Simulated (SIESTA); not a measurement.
NbRu under changes of volume

One of the cells (16.139 Å³/atom); the others are scaled copies at fixed shape and fractional positions:

```
Ru Nb
1.0
     3.18400    0.00000    0.00000
     0.00000    3.18400    0.00000
     0.00000    0.00000    3.18400
Ru Nb
1 1
Direct
  0.50000 0.50000 0.50000
  0.00000 0.00000 0.00000
```

```yaml
Program: SIESTA 5.4.2
Functional: LDA
Potentials_or_basis: PseudoDojo 0.4 standard (LDA files)
Basis: DZP (energy shift 0.003 Ry; two zetas on semicore shells)
Grid_cutoff: 800 Ry
Energy_shift: 0.003 Ry
k_mesh: 8 × 8 × 8
Occupations: fermi-dirac, width 0.05 eV
Spin: no spin polarisation
```

```csv
volume (Å³/atom),energy over the lowest point (meV/atom),pressure (GPa)
15.171,?,?
15.494,0.00,-2.2
15.817,9.79,-7.2
16.139,29.26,-11.8
16.462,57.38,-15.8
16.785,93.15,-19.4
17.108,135.74,-22.7
```

Question: What does the run at 15.171 Å³/atom give?

Answer: Energy over the lowest point 1.05 meV/atom; pressure 3.5 GPa.

Worked out: A Birch-Murnaghan fit of order 3 (a polynomial in V^(-2/3)) to the other rows has its minimum at 15.36 Å³/atom, just outside them, with B0 = V·E''(V) = 271 GPa and B' = 4.7. It gives 1.14 meV/atom at 15.171 Å³/atom, against the run's 1.05, and -dE/dV = 3.5 GPa, against 3.5.

Energies are extrapolated to zero smearing.

Caveats: the basis of atomic orbitals isn't converged, which shifts pressures, moduli and gaps.

Cost: 7 timed runs behind this (LDA single point; inputs of 2 atoms) took 88 s to 1.8 min of wall time each (median 1.7 min), on one thread of Arm Neoverse V2. Launch command of the longest: `siesta NbRu.fdf > NbRu.out 2>&1`. The hosts were shared with other jobs.
